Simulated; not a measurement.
## Does relaxation matter for the field gradients of Nb₂O₅?

Start: an entry of the Crystallography Open Database (COD), atoms as given.

```cif
data_Nb2O5
_symmetry_space_group_name_H-M 'C2/c'
_symmetry_Int_Tables_number 15
_cell_length_a 12.7300
_cell_length_b 4.8800
_cell_length_c 5.5600
_cell_angle_alpha 90.000
_cell_angle_beta 105.050
_cell_angle_gamma 90.000
loop_
_atom_site_label
_atom_site_type_symbol
_atom_site_symmetry_multiplicity
_atom_site_Wyckoff_symbol
_atom_site_fract_x
_atom_site_fract_y
_atom_site_fract_z
Nb Nb 8 f 0.6400 0.2620 0.2490
O5 O 8 f 0.3890 0.9460 0.0310
O9 O 8 f 0.7950 0.0740 0.3750
O13 O 4 e 0.5000 0.4010 0.2500
```

One atom of each set is listed; the run and its k-mesh use a cell of 14 atoms with edges of 6.82, 6.82, 5.56 Å.

Method: Kohn–Sham DFT, PBE, plane waves and PAW, scalar-relativistic, 420 eV cutoff, Γ-centred 5×5×5 k-points, Fermi–Dirac smearing 0.02 eV.

The largest force at the start is 0.39 eV/Å. Relaxing the ions at fixed cell moves them by 0.041 Å at most (atom 5, O) and 0.026 Å rms.

```tsv
site	moved (Å)	first shell before	first shell after	V_zz before (10²¹ V/m²)	η before
Nb	0.018	6 O at 1.81–2.19 Å	6 O at 1.80–2.22 Å	6.60	0.50
O5	0.041	2 Nb at 1.81–2.06 Å, angle 154°	2 Nb at 1.80–2.06 Å, angle 152°	1.07	0.88
O9	0.020	3 Nb at 1.94–2.19 Å	3 Nb at 1.95–2.22 Å	-3.38	0.25
O13	0.009	2 Nb at 1.91 Å, angle 138°	2 Nb at 1.91 Å, angle 137°	-2.04	0.90
```

**Question.** How do the gradients change?

**Answer.** 

```json
{"site": "Nb", "V_zz after": "6.19", "η after": "0.47", "change of V_zz": "-0.41"}
{"site": "O5", "V_zz after": "1.24", "η after": "0.59", "change of V_zz": "+0.17"}
{"site": "O9", "V_zz after": "-3.37", "η after": "0.31", "change of V_zz": "+0.01"}
{"site": "O13", "V_zz after": "-2.14", "η after": "0.87", "change of V_zz": "-0.10"}
```

The largest change of V_zz is on Nb, from 6.60 to 6.19. In per cent, |V_zz| changes by -6 on Nb, 0 to +16 on O (all sites that start above 0.5). Where |V_zz| stays above 0.1, η moves most on O5, from 0.88 to 0.59.

Without spin–orbit coupling (the program notes it for Nb) the gradients can shift by some per cent, and by up to a factor of two, as the program warns.
Before: At this cell the PBE pressure is 6 GPa, so with PBE the cell would grow if it were relaxed.
After: At this cell the PBE pressure is 5 GPa, so with PBE the cell would grow if it were relaxed.

Of two timed runs behind this (inputs of 14 atoms), the shorter took 6.6 s of wall time and the longer 21 s, on 4 threads of Intel Xeon Platinum 8488C (Sapphire Rapids). Launch command: `dft run input.yaml --threads 4 --pin off --max-ram 8192MiB --backend cpu --events-out ev --progress --plain --runs-dir out`. The hosts were shared with other jobs. The program was a development build.
